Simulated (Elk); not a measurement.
# Where the states of TiAu lie

```
Ti Au
1.0
     2.98648    0.00000    0.00000
    -1.49324    2.58636    0.00000
     0.00000    0.00000    4.55402
Ti Au
1 1
Cartesian
  0.0000 0.0000 0.0000
  0.0000 1.7242 2.2770
```

The cell is the one relaxed in the Materials Project (mp-1217014), not relaxed further here; entries there can be hypothetical.

Runs of this kind can end on a higher state of the open shell or of the magnetic order, so this needn't be the ground state of the method.

No spin–orbit coupling, which matters for the heavy atoms here.

Computed with Elk 11.2.3 with local patches, DFT, PBE, all-electron APW+lo, Dirac cores, scalar-relativistic bands.

Settings: a Γ-centred 11×11×6 k mesh, Fermi–Dirac smearing of 0.0544 eV, R·Kmax = 8 on the mean sphere radius, lmax = 10, spin-polarised from start moments Ti1 up, ending with a cell moment of 0.72 μB; no run of a second program bears this one out, and levels, gaps and moments can depend on Elk's basis and start.

Task: Which of the resolved shells contributes most within 0.3 eV of the Fermi level?

Result: Ti d, with 53 % of all states there; Au d follows with 6 %.

Task: Where is the centre of the filled Au d states between -15 eV and the top of the filled states?

Result: -4.50 eV from the Fermi level.

Task: Tabulate the density of states.

Result: States per eV and cell, averaged over 0.6 eV, from -9.0 to 5.9 eV, with energies (bin centres) from the Fermi level; empty bins are left out. The partial columns, the largest 4 alone, are parts inside the muffin-tin spheres by angular momentum, or the part between the spheres (interstitial), summed over atoms of an element and both spins.
```csv
E (eV),spin-up,spin-down,Au d,Ti d,interstitial,Au s
-8.8,0.01,0.00,0.00,0.00,0.00,0.00
-8.2,0.06,0.05,0.00,0.00,0.05,0.05
-7.6,0.13,0.12,0.02,0.00,0.11,0.11
-7.1,0.19,0.18,0.05,0.00,0.15,0.13
-6.5,0.65,0.60,0.62,0.02,0.34,0.22
-5.9,1.43,1.28,1.87,0.06,0.56,0.11
-5.3,1.83,1.85,2.68,0.10,0.69,0.09
-4.8,2.26,2.37,3.50,0.14,0.70,0.16
-4.2,1.70,1.75,2.90,0.06,0.36,0.03
-3.6,0.78,0.80,1.28,0.03,0.18,0.03
-3.0,0.47,0.44,0.68,0.02,0.13,0.02
-2.4,0.43,0.34,0.40,0.07,0.19,0.03
-1.9,0.58,0.42,0.31,0.21,0.32,0.04
-1.3,0.82,0.60,0.26,0.49,0.47,0.05
-0.7,1.14,0.97,0.27,0.93,0.63,0.09
-0.1,1.35,0.97,0.16,1.19,0.70,0.05
0.5,1.16,1.23,0.19,1.35,0.63,0.05
1.0,1.02,1.40,0.23,1.49,0.52,0.05
1.6,1.47,1.08,0.17,1.94,0.36,0.01
2.2,1.11,1.44,0.13,2.04,0.30,0.01
2.8,0.89,0.91,0.08,1.36,0.23,0.04
3.3,0.41,0.84,0.06,0.84,0.19,0.06
3.9,0.41,0.39,0.05,0.43,0.17,0.04
4.5,0.30,0.44,0.04,0.35,0.17,0.05
5.1,0.20,0.23,0.03,0.17,0.11,0.05
5.7,0.32,0.25,0.03,0.19,0.15,0.09
```

Time and hardware: the Elk run behind this (2 atoms in its input) took 11 min (wall time) on one thread (processor not recorded).
